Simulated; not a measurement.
## Which way does BeBr2 + CdI2 ⇌ BeI2 + CdBr2 run?

Plane-wave DFT with scalar-relativistic PAW potentials, cutoff 420 eV, Γ-centred meshes chosen by cell and gap, Gaussian smearing with energies taken to zero width. Every cell was relaxed (cell and atoms) in a run of its own, within the symmetry of its start. Functional: PBE+D3(BJ).

Total energies hold large constants for each element; a whole number of eV per atom of each element is taken off below, which cancels in a balanced reaction.

```tsv
compound	lowest structure computed	structures tried	V (Å³/atom)	gap on mesh (eV)	E (eV per formula unit, common shift removed)
BeBr2	Ibam	1	26.45	5.35	-3.7965
CdI2	R-3m	7	35.46	2.28	-2.9902
BeI2	Ibam	1	33.24	3.80	-2.0210
CdBr2	R-3m	3	29.03	2.81	-4.2483
```

Question: Work out the reaction energy at 0 K.

Answer: ΔE = E(BeI2) + E(CdBr2) − E(BeBr2) − E(CdI2) = 0.517 eV, or 50 kJ per mole of reaction (86 meV/atom). The left side is lower: Be takes Br and Cd takes I. All four are computed as solids; where they are solids at ordinary conditions entropy changes little. A lower structure that wasn't tried would shift the value, and mixed crystals may lie lower than either side. This functional puts CdI2 lowest in R-3m, which isn't its usual phase at room temperature.

Spin-orbit coupling is left out, which matters for the bands of heavy elements. An odd mesh misses points on the zone edge, so a gap read on it can be too wide.

Cost: 4 timed runs behind this (PBE+D3(BJ) cell relaxation; inputs of 6 to 9 atoms) took 28 s to 4 min of wall time each, on 1 to 4 threads of Arm Neoverse V1 or Intel Xeon Platinum 8375C (Ice Lake), where recorded. Launch command of the longest: `dft run input.yaml --threads 1 --pin off --max-ram 3072MiB --backend cpu --events-out ev --progress --plain --runs-dir out`. Some hosts were shared with other jobs. The program was a development build.
